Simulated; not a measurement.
**YAu2 under changes of volume**

One of the cells (20.861 Å³/atom); the others are scaled copies at fixed shape and fractional positions:

```
Au Y
1.0
    -1.86141    1.86141    4.51562
     1.86141   -1.86141    4.51562
     1.86141    1.86141   -4.51562
Au Y
2 1
Direct
  0.33485 0.33485 0.00000
  0.66515 0.66515 0.00000
  0.00000 0.00000 0.00000
```

The cell comes from a database or a generator and needn't be the stable form of this composition.

```yaml
Program: an electronic-structure code
Functional: PBE
Potentials_or_basis: built-in PAW
Cutoff: "420 eV (not typed: the program's choice for these potentials)"
k_mesh: 10 × 10 × 10
Occupations: fermi-dirac, width 0.05 eV
Spin: no spin polarisation
```

```tsv
volume (Å³/atom)	energy over the lowest point (meV/atom)	pressure (GPa)	largest force (eV/Å)
19.610	47.11	9.9	0.120
20.027	25.19	7.0	0.086
20.444	10.56	4.3	0.053
20.861	?	?	?
21.278	0.00	-0.1	0.006
21.696	2.71	-1.9	0.034
22.113	9.95	-3.6	0.060
```

Problem. What does the run at 20.861 Å³/atom give?

Solution. Energy over the lowest point 2.40 meV/atom; pressure 2.0 GPa; largest force 0.023 eV/Å.

Worked out: A Birch-Murnaghan fit of order 3 (a polynomial in V^(-2/3)) to the other rows has its minimum at 21.26 Å³/atom with B0 = V·E''(V) = 100 GPa and B' = 5.1 at fixed shape and positions, which overstates the stiffness. It gives 2.41 meV/atom at 20.861 Å³/atom, against the run's 2.40, and -dE/dV = 2.0 GPa, against 2.0.

Energies are extrapolated to zero smearing.

Run times: 7 timed runs behind this (PBE single point; inputs of 3 atoms) needed 4.7 to 7 s of wall time each (median 4.8 s), on 2 threads of Arm Neoverse V1. Launch command: `dft run input.yaml --threads 2 --pin off --max-ram 5120MiB --backend cpu --events-out ev --progress --plain --runs-dir out`. The hosts were shared, so the times are rough. The program was a development build.
